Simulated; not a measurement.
Magnetic states of MnAsRu

```xyz
18
Lattice="6.5155 0.0000 0.0000 -3.2578 5.6426 0.0000 0.0000 0.0000 7.2280" Properties=species:S:1:pos:R:3 pbc="T T T"
Mn    3.8702    0.0000    1.8070
Mn    1.3226    2.2909    1.8070
Mn   -1.9351    3.3517    1.8070
As    0.0000    0.0000    1.8070
As    0.0000    3.7617    0.0000
As    3.2578    1.8809    0.0000
Ru    1.6745    0.0000    0.0000
Ru    2.4205    4.1924    0.0000
Ru   -0.8372    1.4501    0.0000
Mn    3.8702    0.0000    5.4210
Mn    1.3226    2.2909    5.4210
Mn   -1.9351    3.3517    5.4210
As    0.0000    0.0000    5.4210
As    0.0000    3.7617    3.6140
As    3.2578    1.8809    3.6140
Ru    1.6745    0.0000    3.6140
Ru    2.4205    4.1924    3.6140
Ru   -0.8372    1.4501    3.6140
```

Method: r2SCAN, PAW datasets, plane waves to 500 eV, 6×6×5 Γ-centred mesh, fermi-dirac occupations of width 0.050 eV. The atoms are fixed and numbered as listed; spin is collinear, without spin-orbit coupling.

Different starts of the self-consistent cycle ended in different solutions. Their moments in μB:

| state | Mn1 | Mn2 | Mn3 | Mn10 | Mn11 | Mn12 | other atoms together | size of the net moment a cell |
| --- | --- | --- | --- | --- | --- | --- | --- | --- |
| A | 3.88 | 3.88 | 3.88 | -3.88 | -3.88 | -3.88 | 0.00 | 0.00 |
| B | 0.00 | 0.00 | 0.00 | 0.00 | 0.00 | 0.00 | 0.00 | 0.00 |
| C | 3.90 | 3.89 | -3.89 | 3.89 | -3.89 | -3.90 | 0.00 | 0.00 |
| D | 3.90 | 3.90 | -3.89 | -3.90 | -3.90 | 3.89 | 0.00 | 0.00 |
| E | 3.86 | 3.85 | 3.85 | 3.86 | -3.94 | -3.94 | -0.31 | 7.16 |
| F | 3.91 | 3.91 | 3.91 | 3.91 | 3.91 | 3.91 | 0.80 | 24.60 |

Site moments are taken in small spheres that don't touch (radius about 0.4 of the atom's shortest bond), so those of the magnetic atoms read low, and they needn't add up to the net moment. State B was run without spin polarisation.

Task: What is the order in energy at zero smearing?

Result: State F (parallel moments) is lowest; E (antiparallel, not compensated) lies 34 meV above it, A (antiparallel, compensated) lies 43 meV above it, C (antiparallel, compensated) lies 45 meV above it, D (antiparallel, compensated) lies 52 meV above it, B (without moments) lies 790 meV above it, all counted an atom of the cell.

Task: Which states have a gap on the mesh, and what pressure does each exert on this cell?

Result: A: no gap, 0.1 GPa; B: no gap, -16.8 GPa; C: no gap, 0.6 GPa; D: no gap, 0.6 GPa; E: no gap, 0.2 GPa; F: no gap, 0.1 GPa (positive in compression). Moments take up room: without them the pressure is lower, so that state wants a smaller cell.

Task: What does magnetism gain here?

Result: 790 meV an atom of the cell, or 2370 meV for each Mn atom, against state B, which has none. In a metal like this the level decides whether moments form at all, so this is no ordering energy.

Of 5 runs begun from atoms with typed moments, each in a different pattern, 1 ended in state F: one start isn't enough to call a state the ground state.

The cell is that of a Crystallography Open Database entry, unchanged but doubled along one cell vector so that moments can oppose.

Caveats: only orders that fit this cell and collinear spins were tried, so the true order may need a larger cell or canted moments; atoms and cell are not relaxed, and each state would relax in its own way; r2SCAN overestimates the moments and magnetic energies of itinerant metals, and can make a paramagnetic metal magnetic; the k mesh is coarse, so differences of a few meV are uncertain where a state is a metal; one start a pattern, so a lower state of the same pattern may exist; the nearest magnetic atoms form triangles, which frustrates antiparallel coupling, so the true order may be non-collinear or need another cell.
